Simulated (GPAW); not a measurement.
Mg:

```
Mg
1.0
    -1.81502    1.85479    1.70413
     1.79896   -1.79988    1.62656
     1.86914    1.85400   -1.64411
Mg
1
Direct
  0.00000 0.00000 0.00000
```

The cell isn't the ideal one: cell strained at random at fixed volume.

```yaml
Program: GPAW 26.7.0
Task: relaxation of cell and atoms
Functional: OLYP
Potentials_or_basis: PAW data sets generated in the run's folder for this functional
Cutoff: 800 eV
Basis: pw
k_mesh: 5 × 6 × 5
Occupations: fermi-dirac, width 0.05 eV
Spin: no spin polarisation
```

At the start: pressure 1.5 GPa; volume 22.64 Å³/atom.

Q: Where does the relaxation end?

A: Over 11 steps the energy falls by 47.1 meV/atom and the volume is 23.38 Å³/atom (+3.2 %); space group P-1 (No. 2, to 0.05 Å).

The path:
| step | energy change (eV) | largest force (eV/Å) | pressure (GPa) | volume (Å³) |
| --- | --- | --- | --- | --- |
| 1 | 0.0000 | 0.0000 | 1.54 | 22.64 |
| 2 | -0.0031 | 0.0000 | 1.19 | 22.86 |
| 3 | -0.0135 | 0.0000 | -1.19 | 24.58 |
| 4 | -0.0160 | 0.0000 | -0.61 | 24.10 |
| 5 | -0.0204 | 0.0000 | -0.22 | 23.79 |
| 6 | -0.0339 | 0.0000 | 1.21 | 22.73 |
| 7 | -0.0378 | 0.0000 | 1.09 | 22.78 |
| 8 | -0.0451 | 0.0000 | -0.43 | 23.73 |
| 9 | -0.0467 | 0.0000 | -0.20 | 23.54 |
| 10 | -0.0470 | 0.0000 | 0.09 | 23.34 |
| 11 | -0.0471 | 0.0000 | 0.03 | 23.38 |

Final structure:
```yaml
crystal:
  lattice:
    - [-1.97313, 1.67395, 1.77721]
    - [1.89087, -1.67171, 1.68913]
    - [2.06230, 1.74195, -1.78500]
  atoms:
    - { symbol: Mg, position: [0.00000, 0.00000, 0.00000] }
```

Caveat: the k mesh is coarse (spacing up to 0.50 Å⁻¹), so the values aren't converged; the real-space grid changes only in steps as the cell moves.

The OLYP cell relaxation behind this took 2.7 min (wall time) on one thread of Arm Neoverse V1. The host was shared with other jobs.
